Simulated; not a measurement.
BaTiO₃: stiffness from a series of strains

```yaml
crystal:
  lattice:
    - [3.99980, 0.00000, 0.00000]
    - [0.00000, 3.99980, 0.00000]
    - [0.00000, 0.00000, 4.01800]
  atoms:
    - { symbol: Ba, position: [0.00000, 0.00000, 0.00000] }
    - { symbol: Ti, position: [0.50000, 0.50000, 0.48200] }
    - { symbol: O, position: [0.50000, 0.50000, 0.01600] }
    - { symbol: O, position: [0.50000, 0.00000, 0.51500] }
    - { symbol: O, position: [0.00000, 0.50000, 0.51500] }
```

Atom numbers follow the list: Ba1, Ti2, O3, O4, O5.

Conventional cell: a = 4.000 Å, b = 4.000 Å, c = 4.018 Å, α = 90.00°, β = 90.00°, γ = 90.00°. Ba (atom 1) is surrounded by 12 O at 2.79 to 2.88 Å. Ti (atom 2) is surrounded by 6 O at 1.87 to 2.15 Å. O (atom 3) has 2 Ti at 1.87 to 2.15 Å as nearest neighbours. O (atom 4) is surrounded by 2 Ti at 2.00 Å.

The cell comes from COD entry 2100858, which wasn't checked; take it as a given geometry.

No spin–orbit coupling, which matters for the heavy atoms here.

Method: DFT, PBEsol, all-electron LAPW, scalar-relativistic.

Sampling and basis: a Γ-centred 7×7×7 k mesh, Fermi–Dirac smearing of 0.08 eV, basis error target 1 meV/atom, no spin polarisation.

The strain is applied along the Cartesian axes of the cell as listed (the other components stay zero). Fractional coordinates are held (clamped ions).

σ is the change of stress from the unstrained cell, whose pressure is -3.60 GPa (positive in compression); in σ tension is positive, so slopes are stress–strain coefficients at that pressure.

Only quantities that a quadratic follows smoothly over the whole series are listed; rougher ones are left out.

```csv
εzz,σzz (GPa),σxx (GPa)
-0.0300,-10.40,-3.24
-0.0200,-6.58,-2.10
0.0000,0.00,0.00
0.0100,2.81,0.96
0.0200,5.34,1.88
0.0300,7.60,2.74
```

Task: Fit the series and read off the stiffness at zero strain.

Result: Least-squares fits y = p0 + p1 x + p2 x² to the rows give σzz (GPa): p1 = 299, p2 = -1500; σxx (GPa): p1 = 99.6, p2 = -270. So C33 = 299 GPa and C13 = 100 GPa, for these axes.

Task: One run, at εzz = -0.0100, is withheld. Predict its row.

Result: The fits give -3.16, -1.03; the run gave -3.12, -1.02.

Time and hardware: 7 timed runs behind this (inputs of 5 atoms) took 33 to 97 s of wall time each (median 84 s), on 2 threads of various Arm Neoverse and Intel Xeon processors. Launch command: `dft run input.yaml --threads 2 --pin off --max-ram 8192MiB --backend cpu --events-out ev --progress --plain --runs-dir out`. The hosts were shared, and the program was a development build.
